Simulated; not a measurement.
# TiSe2 under changes of volume

One of the cells (21.671 Å³/atom); the others are scaled copies at fixed shape and fractional positions:

```
CELL_PARAMETERS angstrom
3.53600 0.00000 0.00000
-1.76800 3.06227 0.00000
0.00000 0.00000 6.00400
ATOMIC_POSITIONS crystal
Se 0.66667 0.33333 0.74480
Se 0.33333 0.66667 0.25520
Ti 0.00000 0.00000 0.00000
```

| Property | Result |
| --- | --- |
| Program | unnamed code |
| Functional | r2SCAN |
| Potentials or basis | built-in PAW |
| Cutoff | 500 eV (not typed: the program's choice for these potentials) |
| k mesh | 9 × 9 × 5 |
| Occupations | fermi-dirac, width 0.05 eV |
| Spin | no spin polarisation |

| volume (Å³/atom) | energy over the lowest point (meV/atom) | pressure (GPa) | largest force (eV/Å) |
| --- | --- | --- | --- |
| 20.371 | 31.28 | 7.1 | 0.525 |
| 20.804 | 15.17 | 4.8 | 0.281 |
| 21.237 | ? | ? | ? |
| 21.671 | 0.05 | 0.9 | 0.157 |
| 22.104 | 0.00 | -0.8 | 0.354 |
| 22.538 | 4.34 | -2.4 | 0.537 |
| 22.971 | 12.63 | -3.8 | 0.707 |

Q: What does the run at 21.237 Å³/atom give?

A: Energy over the lowest point 4.94 meV/atom; pressure 2.8 GPa; largest force 0.054 eV/Å.

Worked out: A Birch-Murnaghan fit of order 3 (a polynomial in V^(-2/3)) to the other rows has its minimum at 21.89 Å³/atom with B0 = V·E''(V) = 86 GPa and B' = 4.0 at fixed shape and positions, which overstates the stiffness. It gives 4.95 meV/atom at 21.237 Å³/atom, against the run's 4.94, and -dE/dV = 2.8 GPa, against 2.8.

Energies are extrapolated to zero smearing.

Caveats: the PAW data sets come from PBE, with cores solved anew for the run's functional, which leaves a small shift of forces and pressure.

Time and hardware: 7 timed runs behind this (r2SCAN single point; inputs of 3 atoms) took 4.3 to 7 s of wall time each (median 6.4 s), on 2 threads of Intel Xeon Platinum 8488C (Sapphire Rapids). Launch command: `dft run input.yaml --threads 2 --pin off --max-ram 5632MiB --backend cpu --events-out ev --progress --plain --runs-dir out`. The hosts were shared with other jobs. The program was a development build.
